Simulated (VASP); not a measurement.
Runs of VASP 6.6.1 on SrFe2As2. It takes space group Fmmm (No. 69, orthorhombic). Conventional cell: a = 5.518 Å, b = 5.578 Å, c = 12.296 Å, α = 90.00°, β = 90.00°, γ = 90.00°. Sr (site symmetry mmm) is surrounded by 8 As at 3.24 to 3.27 Å and 8 Fe at 3.65 Å. Fe (site symmetry 222) has 4 As at 2.39 Å as nearest neighbours. Around As (site symmetry mm2) lie 4 Fe at 2.39 Å. 

```csv
level,potentials or basis,k mesh,cutoff (eV),gap on the mesh (eV),pressure (GPa),moment (μB),largest force (eV/Å)
r2SCAN,"VASP PAW PBE potentials, release 64 (Sr_sv, Fe, As)",6 × 6 × 6,520,none,3.4,5.61,0.93
PBEsol,"VASP PAW PBE potentials, release 64 (Sr_sv, Fe_sv, As_d)",6 × 6 × 6,600,none,-9.6,(c),1.38
PBEsol,"VASP PAW PBE potentials, release 64 (Sr_sv, Fe, As)",9 × 9 × 9,520,none,-8.7,(a),(b)
PBEsol,"VASP PAW PBE potentials, release 64 (Sr_sv, Fe, As)",6 × 6 × 6,700,none,-8.6,1.31,1.34
PBEsol,"VASP PAW PBE potentials, release 64 (Sr_sv, Fe, As)",6 × 6 × 6,500,none,-8.6,1.31,1.34
```

Alike in all rows: task electric field gradients; spin collinear, ferromagnetic start; cell as given; smearing fermi-dirac 0.02 eV.

Task: Estimate the missing entries.

Result: (a) 1.11; (b) 1.43; (c) 1.33.

Caveats: the PAW data sets were made with another functional, which shifts forces and pressure a little; only a ferromagnetic start was run, and an antiferromagnetic order may lie lower in energy.

A k mesh can miss the band edges, and the runs leave out spin-orbit coupling on As, Sr.

A gap of «none» marks a metal or a gap under the smearing width.

The runs don't all hold the same shells in valence.

Time and hardware: 5 timed runs behind this (inputs of 5 atoms) took 2.9 to 12 min of wall time each (median 7.1 min), on one MPI rank of Intel Xeon 6975P-C (Granite Rapids). Launch command: `mpirun -np 1 vasp_std > vasp.out`. The hosts were shared with other jobs.
